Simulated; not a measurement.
Could PbS exist in this structure?

Plane-wave DFT with scalar-relativistic PAW potentials. The crystal relaxes under PBE to Fm-3m with a = 6.009 Å, 27.12 Å³/atom. No spin polarisation.

```cif
data_structure
_symmetry_space_group_name_H-M 'Fm-3m'
_symmetry_Int_Tables_number 225
_cell_length_a 6.0090
_cell_length_b 6.0090
_cell_length_c 6.0090
_cell_angle_alpha 90.000
_cell_angle_beta 90.000
_cell_angle_gamma 90.000
_cell_volume 216.98
loop_
_atom_site_label
_atom_site_type_symbol
_atom_site_symmetry_multiplicity
_atom_site_Wyckoff_symbol
_atom_site_fract_x
_atom_site_fract_y
_atom_site_fract_z
_atom_site_occupancy
Pb1 Pb 4 a 0.00000 0.00000 0.00000 1
S1 S 4 b 0.50000 0.00000 0.00000 1
```

Task: Test it against the elements, against displacements at the zone centre and against strain.

Result:
- Energy over the elements: -0.550 eV/atom (PBE, standard states in the same functional, gases uncorrected)
- Optical modes at Γ: all 3 real, at 41 cm⁻¹ (PBE, without the LO-TO term)
- Least eigenvalue of the elastic tensor: 20 GPa (PBE)

It passes all three tests. So it is a local minimum against everything tried and bound against the elements. Modes at other wave vectors, other structures and decomposition into other compounds weren't tested here.

Spin–orbit coupling is left out, which can shift energies with elements as heavy as these.

Time and hardware: 5 timed runs behind this needed 3.5 s to 4 min of wall time each (median 11 s), on 1 to 10 threads of Intel Xeon 6975P-C (Granite Rapids) or Intel Xeon Platinum 8259CL (Skylake/Cascade Lake), where recorded. Some hosts were shared with other jobs. The program was a development build.
